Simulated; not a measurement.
A plane-wave DFT run (scalar-relativistic PAW potentials unless the input names others): input and command.

```yaml
crystal:
  lattice:
    - [4.88950335, 0.0, 0.0]
    - [-2.444751675, 4.234434113, 0.0]
    - [0.0, 0.0, 3.15087435]
  atoms:
    - { symbol: Zr, position: [0.0, 0.0, 0.0] }
    - { symbol: Co, position: [0.5, 0.0, 0.5] }
    - { symbol: Co, position: [0.5, 0.5, 0.5] }
    - { symbol: Co, position: [0.0, 0.5, 0.5] }
    - { symbol: B, position: [0.3333333333, 0.6666666667, 0.0] }
    - { symbol: B, position: [0.6666666667, 0.3333333333, 0.0] }
basis:
  ecutwfc: 420
kpoints:
  mp_grid: { grid: [1, 1, 1] }
hamiltonian:
  xc: pbesol
scf:
  occupations: { method: gaussian, width: 0.1 }
  max_iter: 80
output:
  forces: true
  eigenvalues: true
  stress: true
```

```bash
dft run input.yaml --threads 1 --pin off --max-ram 2560MiB --backend cpu --events-out ev --progress --plain --runs-dir out
```

Abridged log:
```
Basis set: ecut = 420 eV, 1277 PW (Γ), exchange–correlation on 72×72×48 points (8 copies of the dense FFT grid, shifted against one another)
Bands: 42, of which v1, the nominal top of the filled ones, is band 35 counted from 1 (34 counted from 0)
Symmetry: 24 space group operations
k-points: 1
SCF iter   1: F=—  HF=-19713.785029 eV  |F-HF|=—  |Δ(HF+E_count)|=         —  Δρ=7.26e-2  dr2=1.81e0  ethr=1.77e-3  ⟨swp⟩=5.0  Hψ=139  notcnv=0
SCF iter   2: F=—  HF=-19713.594824 eV  |F-HF|=—  |Δ(HF+E_count)|=   1.90e-1  Δρ=4.36e-2  dr2=6.05e-1  ethr=1.77e-3  ⟨swp⟩=2.0  Hψ=52  notcnv=0
SCF iter   3: F=—  HF=-19713.532247 eV  |F-HF|=—  |Δ(HF+E_count)|=   6.26e-2  Δρ=4.03e-2  dr2=6.45e-1  ethr=8.76e-4  ⟨swp⟩=2.0  Hψ=45  notcnv=0  defer=1
SCF iter   4: F=—  HF=-19713.483128 eV  |F-HF|=—  |Δ(HF+E_count)|=   4.91e-2  Δρ=4.91e-3  dr2=1.86e-2  ethr=8.76e-4  ⟨swp⟩=2.0  Hψ=42  notcnv=0  defer=1
SCF iter   5: F=—  HF=-19713.480680 eV  |F-HF|=—  |Δ(HF+E_count)|=   2.45e-3  Δρ=3.58e-3  dr2=8.06e-3  ethr=2.69e-5  ⟨swp⟩=5.0  Hψ=133  notcnv=0
automatic band count: iteration 5 solves 41 bands in place of 42: the levels show a gap, and the empty bands left out lie too high to hold charge; the band table lists the bands solved (type scf.n_extra_bands for more)
automatic band count: iteration 5 solves 42 bands in place of 41: the fill leaves degenerate levels part filled, so the SCF keeps every band
SCF iter   6: F=—  HF=-19713.479737 eV  |F-HF|=—  |Δ(HF+E_count)|=   9.42e-4  Δρ=2.81e-3  dr2=4.53e-3  ethr=1.17e-5  ⟨swp⟩=1.0  Hψ=50  notcnv=0
SCF iter   7: F=—  HF=-19713.479387 eV  |F-HF|=—  |Δ(HF+E_count)|=   3.50e-4  Δρ=7.86e-4  dr2=3.65e-4  ethr=6.56e-6  ⟨swp⟩=1.0  Hψ=41  notcnv=0
SCF iter   8: F=—  HF=-19713.479347 eV  |F-HF|=—  |Δ(HF+E_count)|=   3.99e-5  Δρ=7.92e-5  dr2=5.09e-6  ethr=5.29e-7  ⟨swp⟩=2.0  Hψ=42  notcnv=0
SCF iter   9: F=—  HF=-19713.479362 eV  |F-HF|=—  |Δ(HF+E_count)|=   1.44e-5  Δρ=4.86e-5  dr2=9.46e-7  ethr=7.38e-9  ⟨swp⟩=2.0  Hψ=55  notcnv=0
SCF iter  10: F=—  HF=-19713.479362 eV  |F-HF|=—  |Δ(HF+E_count)|=   2.92e-8  Δρ=2.05e-5  dr2=1.79e-7  ethr=1.37e-9  ⟨swp⟩=1.0  Hψ=41  notcnv=0
SCF iter  11: F=-19713.479362 eV  HF=-19713.479362 eV  |F-HF|=9.09e-9  |Δ(HF+E_count)|=   6.58e-9  Δρ=4.25e-6  dr2=1.00e-8  ethr=1.45e-10  ⟨swp⟩=7.0  Hψ=134  notcnv=0
SCF 1 converged in 11 iterations: F = -19713.479362 eV  dr2 = 1.00e-8
SCF converged after 11 iterations
Free energy (F): -19713.479362 eV
Harris-Foulkes:  -19713.479362 eV  (|F-HF|=9.09e-9)
Internal energy: -19713.378920 eV  (E = F + TS)
E sigma→0 (E₀):  -19713.429141 eV
Entropy (-TS):   -0.100441 eV (-16.740 meV/atom)
Fermi energy:    16.780129 eV
--- Forces (eV/Å), atoms counted from 1 ---
  atom   1  Zr     0.00000000     0.00000000     0.00000000
  atom   2  Co     0.00000000     0.00000000     0.00000000
  atom   3  Co     0.00000000     0.00000000     0.00000000
  atom   4  Co     0.00000000     0.00000000     0.00000000
  atom   5  B      0.00000000     0.00000000     0.00000000
  atom   6  B      0.00000000     0.00000000     0.00000000
--- Stress (GPa, compression-positive) ---
       12.697467       0.000000       0.000000
        0.000000      12.697467       0.000000
        0.000000       0.000000     -42.550532
  P = ⅓ Tr σ = -5.7185 GPa (-57.185 kbar)
```

**Question.** What is wrong with this input?

**Answer.** The fault is one k-point for a small cell (kpoints.mp_grid.grid: [12, 12, 12] → [1, 1, 1], the first being the value of the sound run). Setting it back cures it. The run converged all the same, with an energy at zero smearing 510 meV/atom above the reference's, pressure -5.72 GPa, largest force 0.000 eV/Å, no gap on the mesh, so convergence alone doesn't show that an input is right. A reference run from the same start on usual settings converged with pressure -18.19 GPa, largest force 0.000 eV/Å, no gap on the mesh.

The run took 1.1 s on 1 thread of Arm Neoverse V1, on a shared host, peak memory 0.3 GiB.